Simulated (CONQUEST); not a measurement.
The system is GaP.

```
CELL_PARAMETERS angstrom
3.84172 0.00000 0.00000
0.00000 6.33293 0.00000
0.00000 0.00000 6.65405
ATOMIC_POSITIONS crystal
Ga 0.01186 0.00722 0.67284
Ga 0.51186 0.00722 0.17284
Ga 0.49752 0.49551 0.83829
Ga 0.99752 0.49551 0.33829
P 0.49664 0.37193 0.16984
P 0.99664 0.37193 0.66984
P 0.49564 0.87401 0.83560
P 0.99564 0.87401 0.33560
```

The cell comes from a database or a generator and needn't be the stable form of this composition.

The cell isn't the ideal one: atoms moved at random, drawn with an rms of 0.05 Å.

Base run:

| Item | Value |
| --- | --- |
| Program | CONQUEST 1.3 |
| Functional | PBE |
| Potentials or basis | PseudoDojo NC PBE, SZ, grid cutoff 120 Ha |
| k mesh | 7 × 4 × 4 |
| Occupations | fermi-dirac, width 0.05 eV |
| Spin | no spin polarisation |

Its results: band gap on the k mesh 1.92 eV; pressure 9.1 GPa; largest force 1.294 eV/Å.

Q: The run is repeated on the same cell with these changes: potentials or basis from PseudoDojo NC PBE, SZ, grid cutoff 120 Ha to PseudoDojo NC PBE, DZP, grid cutoff 120 Ha. What comes out?

A: Band gap on the k mesh 1.22 eV; pressure 3.6 GPa; largest force 0.985 eV/Å.

Caveats: an odd mesh through Γ misses points on the zone boundary, where band edges often lie; the basis of atomic orbitals isn't converged, which shifts pressures, moduli and gaps; the atomic basis is small (some runs); the box holds several primitive cells, so bands are folded and the points are those of the box's own zone (some runs).

Time and hardware: of two timed runs behind this (PBE single point), the shorter needed 14 s of wall time and the longer 58 s, on one thread of AMD EPYC 9R45 (Zen 5). Launch command: `Conquest`. The hosts were shared with other jobs, which can slow a run.
